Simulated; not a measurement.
**Relaxing RbCNO**

Theory: DFT r2SCAN, scalar-relativistic, plane waves, PAW. Cutoff 500 eV, Γ-centred k mesh, Gaussian smearing, no spin polarisation in the final step.

The start is a database structure of RbCNO, space group Ima2 (No. 46).

```
CELL_PARAMETERS angstrom
-3.76608 3.19287 3.20581
3.76608 -3.19287 3.20581
3.76608 3.19287 -3.20581
ATOMIC_POSITIONS crystal
Rb 0.24804 0.24804 0.00000
Rb 0.24804 0.74804 0.50000
C 0.74913 0.00138 0.24774
C 0.75364 0.50138 0.75226
N 0.75114 0.13471 0.11643
N 0.01829 0.63471 0.88357
O 0.75059 0.86586 0.38473
O 0.48112 0.36586 0.61526
```

Steps on the 4×4×4 mesh (8 atoms). 3 of 5 steps are shown, and the free energy counts from the last. Trial steps that were taken back and renewals of the plane-wave basis can be among the rows.

| step | ΔF (meV/atom) | V (Å³/atom) | P (GPa) | largest force component (eV/Å) |
| --- | --- | --- | --- | --- |
| 1 | 6.9 | 19.27 | -2.66 | 0.710 |
| 2 | -0.1 | 18.11 | -0.23 | 0.210 |
| 5 | 0.0 | 18.19 | 0.02 | 0.033 |

A final relaxation ran on a 6×6×6 mesh. The relaxed crystal, Ima2 (No. 46):

Space group Ima2 (No. 46). a = 7.386 Å, b = 6.243 Å, c = 6.306 Å, α = 90.00°, β = 90.00°, γ = 90.00°
```json
{"atom": "Rb", "site": "4a", "symmetry": "..2", "x": "0.0000", "y": "0.0000", "z": "0.2484"}
{"atom": "C", "site": "4b", "symmetry": "m..", "x": "0.7500", "y": "0.4988", "z": "0.2514"}
{"atom": "N", "site": "4b", "symmetry": "m..", "x": "0.7500", "y": "0.3663", "z": "0.3865"}
{"atom": "O", "site": "4b", "symmetry": "m..", "x": "0.2500", "y": "0.1357", "z": "0.6137"}
```

```
Volume per atom          : 18.17 Å³
Density                  : 2.91 g/cm³
Energy over the elements : -1.079 eV/atom
Gap on the 6×6×6 mesh    : 5.22 eV
```

Formation energies are uncorrected and refer to the elements' standard structures at the same level (N₂, O₂ as molecules).

The final run used a 6×6×6 mesh on its 8-atom cell and 0.02 eV smearing.

Symmetry constrained the relaxation, so the result can be a saddle point.

Cost: 3 runs of about 6.3 core-minutes in all, on Arm Neoverse V2 (shared hosts).